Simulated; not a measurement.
All numbers below come from an electronic-structure code, DFT PBE, scalar-relativistic, plane waves, PAW. Settings: cutoff 420 eV, Γ-centred meshes spaced at most about 0.3 Å⁻¹, and about 0.25 Å⁻¹ or finer for metals (2π included), Gaussian smearing. No spin polarisation in the final relaxations.

These are static total energies at zero pressure.

Two forms of GePd were relaxed alike.

A.

```yaml
crystal:
  lattice:
    - [0.00000, 2.60734, 2.60734]
    - [2.60734, 0.00000, 2.60734]
    - [2.60734, 2.60734, 0.00000]
  atoms:
    - { symbol: Ge, position: [0.50000, 0.50000, 0.50000] }
    - { symbol: Pd, position: [0.00000, 0.00000, 0.00000] }
```

B.

```yaml
crystal:
  lattice:
    - [5.87412, 0.00000, 0.00000]
    - [0.00000, 3.55819, 0.00000]
    - [0.00000, 0.00000, 6.34567]
  atoms:
    - { symbol: Ge, position: [0.81390, 0.75000, 0.57706] }
    - { symbol: Ge, position: [0.18610, 0.25000, 0.42294] }
    - { symbol: Ge, position: [0.68610, 0.25000, 0.07706] }
    - { symbol: Ge, position: [0.31390, 0.75000, 0.92294] }
    - { symbol: Pd, position: [0.99659, 0.75000, 0.19043] }
    - { symbol: Pd, position: [0.00341, 0.25000, 0.80957] }
    - { symbol: Pd, position: [0.50341, 0.25000, 0.69043] }
    - { symbol: Pd, position: [0.49659, 0.75000, 0.30957] }
```

Task: Which is lower in energy, and by how much?

Result: B is lower, by 0.34 eV/atom. A has the rock salt type, space group Fm-3m (No. 225), 17.7 Å³/atom and no gap on its mesh; B has the MnP type, space group Pnma (No. 62), 16.6 Å³/atom and no gap. The denser one is the lower, and pressure would at first widen the difference. In A, Ge is surrounded by 6 Pd at 2.61 Å; around Pd lie 6 Ge at 2.61 Å. In B, Ge has 6 Pd at 2.52–2.68 Å and 2 Ge at 2.98 Å; Pd has 6 Ge at 2.52–2.68 Å and 4 Pd at 3.00–3.03 Å. Origin: A was invented; B is a cell as deposited in COD, relaxed.

Cells relaxed within their symmetry can be saddle points.

Of two of the runs behind this (PBE cell relaxation; inputs of 2 to 8 atoms), the shorter took 45 s of wall time and the longer 4.5 min, on one thread of Intel Xeon Platinum 8259CL (Skylake/Cascade Lake). Launch command: `dft run input.yaml --threads 1 --pin off --max-ram 2560MiB --backend cpu --events-out ev --progress --plain --runs-dir out`. The hosts were shared, so the times are rough. The program was a development build.
